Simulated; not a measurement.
This script for a scan of the Hubbard U of CaTiO3, space group Cmmm with the program, Python API holds a mistake.

Input file `catio3.vasp`:
```text
CaTiO3
1.0
   2.65100000   -2.68300000    0.00000000
   2.65100000    2.68300000    0.00000000
   0.00000000    0.00000000    3.77700000
Ca Ti O
1 1 3
Direct
   0.50000000    0.50000000    0.00000000
   0.00000000    0.00000000    0.50000000
   0.00000000    0.00000000    0.00000000
   0.00000000    0.50000000    0.50000000
   0.50000000    0.00000000    0.50000000
```

`catio3_plus_u.py`
```python
# -*- coding: utf-8 -*-
"""How the states of CaTiO3 follow the Hubbard U."""

import dft as az
from ase.io import read
import numpy as np


def count_gap(report):
    # lowest empty less highest filled band, counting bands; zero where they overlap
    return max(report.get("gap_by_band_count_ev") or 0.0, 0.0)


def main():
    atoms = read("catio3.vasp", format="vasp")
    system = az.Crystal.from_ase(atoms)

    job = (
        system.calculation()
        .functional("pbesol")
        .occupations("Gaussian", width=0.05)
        .basis(25)
        .kpoints(6, center="gamma")
        .scf(max_iterations=100)
        .band_table()
    )
    rows = []
    for u in [2.0, 4.0, 6.0, 8.0]:
        rep = job.hubbard("Ti", "d", u_eff=u).run(threads=1).report
        shell = rep["hubbard"]["n_scf"]
        rows.append((u, count_gap(rep), sum(shell) / len(shell), rep["n_iterations"]))
    lines = [",".join(["U_eff eV", "gap by band count eV", "Ti d occupation (projector)", "iterations"])] + [",".join(f"{v:.4f}" if isinstance(v, float) else str(v) for v in row) for row in rows]
    print("\n".join(lines))
    with open("plus_u.csv", "w") as handle:
        handle.write("\n".join(lines) + "\n")


if __name__ == "__main__":
    main()
```

Running `python catio3_plus_u.py` prints:
```text
Traceback (most recent call last):
  File "catio3_plus_u.py", line 39, in <module>
    main()
    ~~~~^^
  File "catio3_plus_u.py", line 29, in main
    rep = job.hubbard("Ti", "d", u_eff=u).run(threads=1).report
          ~~~~~~~~~~~~~~~~~~~~~~~~~~~~~~~~~~~^^^^^^^^^^^
  ...
dft.RefusalError: inconsistent input (basis.ecutwfc, kpoints): the smallest per-k basis holds n_pw = 8 plane waves (k-point 51, counted from 0 among those solved) but the deck needs at least 21 band(s) per channel, and no run solves more bands than the smallest per-k basis has plane waves; raise basis.ecutwfc until the smallest per-k basis, which caps the automatic band count, holds at least 21 plane waves
```
(Library frames cut from the traceback.)

Why does it end like this?

The fault: a cutoff meant in rydberg is read as eV, so the basis is far too small. Mended:

```diff
--- before
+++ after
@@ -21,3 +21,3 @@
         .occupations("Gaussian", width=0.05)
-        .basis(25)
+        .basis(19 * az.Ha)
         .kpoints(6, center="gamma")
```

With that change:

`python catio3_plus_u.py` gives:
```text
U_eff eV,gap by band count eV,Ti d occupation (projector),iterations
2.0000,2.1813,2.3788,9
4.0000,2.4588,2.2949,9
6.0000,2.7790,2.2071,9
8.0000,3.1495,2.1157,9
```

Notes:
- The run is spin-unpolarised.
- Semilocal gaps usually lie well under measured ones.
- In a crystal with a gap the Fermi level's place inside it depends on smearing and mesh.
- The structure is a deposited one; some such entries were measured under pressure or heat, so a shift against it needn't be the functional's error alone.
- Levels are Kohn-Sham eigenvalues on this mesh.
- Shell occupations and the effect of U depend on the projectors; a run with no .spin step is spin-unpolarised, and each U may end in a state that isn't the lowest.
- Hardware and time: 28 s on 1 thread of Arm Neoverse V1, with other jobs on the host, peak memory 0.52 GiB.

(A comment or docstring line of the script was reworded after the run, the code is as it ran.)
